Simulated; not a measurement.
Computed with DFT PBE, scalar-relativistic, plane waves, PAW. All cells share a 420 eV cutoff and Γ-centred k meshes spaced at most about 0.3 Å⁻¹ (about 0.25 or finer for metals, 2π included). No spin polarisation.

Temperature and zero-point effects are left out.

Question: Which of these relaxed structures of HgSe is the lowest in energy?
A. Space group P3_221 (No. 154), trigonal, a = 4.575 Å, c = 9.961 Å. Around Hg lie 2 Se at 2.52 Å; Se has 2 Hg at 2.52 Å.
B. Space group Imma (No. 74), orthorhombic, a = 7.082 Å, b = 7.423 Å, c = 4.271 Å. Hg has 4 Se at 2.78 Å; Se is surrounded by 4 Hg at 2.78 Å.

Answer: A. The other, B, lies 286 meV/atom higher. Forms: A cinnabar type, P3_221; B Imma. Counting Se atoms around Hg (those within 1.25 times the shortest such distance or 1.15 times the sum of covalent radii): A has Hg 2; B has Hg 4. Origin: A, reached from a Materials Project cell (its symmetry changed); B, invented. The lowest form computed isn't among them: it has the zinc blende type, space group F-43m (No. 216), 30.7 Å³/atom, is reached from a cell as deposited in COD and lies 25 meV/atom below the best shown.

No dispersion correction is applied, so the spacing and binding between layers, chains or molecules are poorly described (P3_221), and this can change margins and order among such cells. These runs have no spin–orbit coupling, which can matter for Hg. Cells relaxed within their symmetry can be saddle points. Some types were kept out of the candidates beforehand, so the set may lack a known form.
